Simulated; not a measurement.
# Work and stress of cleavage in BiBr3

Theory: DFT PBE+D3(BJ), scalar-relativistic, plane waves, PAW. The runs took a 420 eV cutoff, a Γ-centred 4×4×2 mesh and Gaussian smearing (0.05 eV). Spin–orbit coupling is left out, which can shift energies with elements as heavy as these. No spin polarisation. Energies are free energies at this smearing, counted from the undisturbed cell; pressure is positive in compression.

Reference structure (relaxed at this level; it needn't be the usual structure):

```
Bi Br
1.0
    -3.57657    6.19779   -0.00665
    -7.15313    0.00000   -0.01329
     2.40361    0.00000   12.87362
Bi Br
4 12
Direct
  0.33278 0.83361 0.75000
  0.33278 0.33361 0.25000
  0.66722 0.16639 0.75000
  0.66722 0.66639 0.25000
  0.00000 0.88779 0.88108
  0.00000 0.38779 0.38108
  0.00000 0.61221 0.11892
  0.00000 0.11221 0.61892
  0.33888 0.20524 0.87813
  0.33888 0.70524 0.37813
  0.33888 0.95588 0.12187
  0.33888 0.45588 0.62187
  0.66112 0.29476 0.12187
  0.66112 0.79476 0.62187
  0.66112 0.54412 0.87813
  0.66112 0.04412 0.37813
```

The cut lies on the cell's a–b face, a (0 0 1) plane (indices in the standard cell, whose axes needn't be the Cartesian ones shown) of area 44.33 Å², between layers 3.06 Å apart. Vector c is lengthened by d along the normal with the atoms' Cartesian places fixed: one unrelaxed cut a cell. The traction is positive where the two halves pull on each other.

| d (Å) | energy (J/m²) | traction (GPa) |
| --- | --- | --- |
| -0.30 | 0.020 | -1.513 |
| -0.15 | 0.004 | -0.606 |
| 0.00 | 0.000 | 0.003 |
| 0.25 | 0.008 | 0.565 |
| 0.50 | 0.025 | 0.781 |
| 0.75 | 0.046 | 0.815 |
| 1.00 | 0.065 | 0.760 |
| 1.50 | 0.099 | 0.571 |
| 2.00 | 0.123 | 0.397 |
| 3.00 | 0.151 | 0.185 |
| 4.50 | 0.168 | 0.069 |
| 6.00 | 0.175 | 0.033 |

Q: What are the work of separation and the cleavage stress, and do they fit the universal binding curve?

A: The energy levels off near W ≈ 0.175 J/m² (the traction is down to 0.033 GPa), the energy of the two unrelaxed faces, 0.087 J/m² each on average. The largest sampled traction is 0.815 GPa at d = 0.75 Å, and a parabola through it and its two neighbours peaks at σ_max ≈ 0.815 GPa, d ≈ 0.72 Å. The curve E = W[1 − (1 + d/ℓ)exp(−d/ℓ)] peaks in traction at d = ℓ with σ_max = W/(eℓ); with 1 J/m² per Å = 10 GPa this W and σ_max give ℓ = 0.79 Å. A parabola through that curve at the same three d peaks at 0.81 Å, against 0.72 Å here, a fair fit. Real crystals break at far lower stress, because cracks concentrate it.

The crystal is built of layers, and the cut parts neighbours that are weakly bound, with dispersion added by D3.

The cut is rigid; relaxing the faces lowers these energies and usually the stresses.

Cost: 12 runs of about 11 core-minutes in all, on Arm Neoverse V1 (shared hosts).